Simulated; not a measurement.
Charge transition levels of the P on the S site in ZnS, term by term

Theory: DFT PBE, scalar-relativistic, plane waves, PAW. Settings: 420 eV cutoff, 2×2×2 k-mesh, Gaussian smearing of 0.01 eV, collinear spin in charge 0 alone.

Host crystal, relaxed:

```
Zn S
1.0
     0.00000    2.72115    2.72115
     2.72115    0.00000    2.72115
     2.72115    2.72115    0.00000
Zn S
1 1
Direct
  0.00000 0.00000 0.00000
  0.25000 0.25000 0.25000
```

The P on the S site was set at (0.250, 0.250, 0.250) of the host cell, in a supercell of 32 sites (645 Å³), relaxed at fixed cell in each charge q. The host's Kohn–Sham gap is 2.02 eV and its static dielectric constant 9.4 (mean). For each charge: the supercell's free energy over the neutral one with q electrons exchanged at the valence band top, F(q) − F(0) + qE_v; the image-charge term; and the term that aligns the potential far from the defect with the host's.

| q | F(q) − F(0) + qE_v (eV) | image charge (eV) | alignment (eV) |
| --- | --- | --- | --- |
| +1 | -0.139 | 0.257 | -0.192 |
| 0 | 0.000 | 0.000 | 0.000 |
| -1 | 0.288 | 0.257 | -0.026 |

Q: Add the terms and find the levels between neighbouring charges, ε(q/q′) = [A(q′) − A(q)]/(q − q′), with and without the two corrections.

A: A(q): -0.074 eV for +1, 0.000 eV for 0, 0.519 eV for -1.
```
 level corrected (eV over E_v) uncorrected (eV)
(+1/0)                     0.07              0.14
(0/-1)                     0.52              0.29
```

As a check, a point charge in a simple cubic cell of this volume has q²αe²/(2εL) = 0.252 q² eV (e² = 14.40 eV Å, α = 2.837, L = 8.64 Å); the shape of the real cell can change it somewhat. The term grows as q², so it pushes donor levels down and acceptor levels up. The program doubts the alignment for q = +1, -1, so levels beside it are uncertain by about that term.

Q: Which of these charges is lowest with the Fermi level at the valence band top, at mid-gap and at the conduction band bottom?

A: The line A(q) + qE_F that lies lowest gives the charge: +1 at E_F = 0.00 eV, -1 at E_F = 1.01 eV, -1 at E_F = 2.02 eV. In charge +1, 0 the cell has partly filled levels, from a carrier spread over the host's bands, a defect level that the small cell broadens into a band, or a degenerate defect level that the symmetric start can't split, so the levels beside it are doubtful. Without the alignment that the program doubts, the level (+1/0) would lie at -0.12 eV, outside the gap, so these runs don't decide whether the defect changes charge there. Charges beyond those computed could lie lower near the band edges.

Q: The neutral defect forms at 2.31 eV with atoms taken from and returned to the elements. What are the formation energies at those three Fermi levels, and what share of sites would hold the defect at 1200 K with E_F at mid-gap, if the host still stood at that temperature?

A: E_f = E_f(0) + A(q) + qE_F = 2.24, 1.82, 0.81 eV. In the dilute limit the share is exp(−E_f/k_BT) = exp(−1.818/0.1034) = 2.3×10⁻⁸, leaving out degeneracy and vibrational entropy. Both elements stand at their elemental potentials, a limit that the host or competing compounds often put out of reach. The small cell and the narrow Kohn–Sham gap leave errors of tenths of an eV or more, which change the share by orders of magnitude.

Time and hardware: 7 of the runs behind this (inputs of 2 to 32 atoms) needed 5.6 to 79 s of wall time each (median 25 s), on 1 to 10 threads of various Arm Neoverse and Intel Xeon processors (where recorded). Of these: PBE single point, 8.5 s on 4 threads; PBE relaxation (3 runs), 29 to 79 s each on 4 threads. Launch command of the longest: `dft run input.yaml --threads 4 --pin off --max-ram 10240MiB --backend cpu --events-out ev --progress --plain --runs-dir out`. Each time covers all that its run computed. Some machines were shared, so the times are rough. The program was a development build.
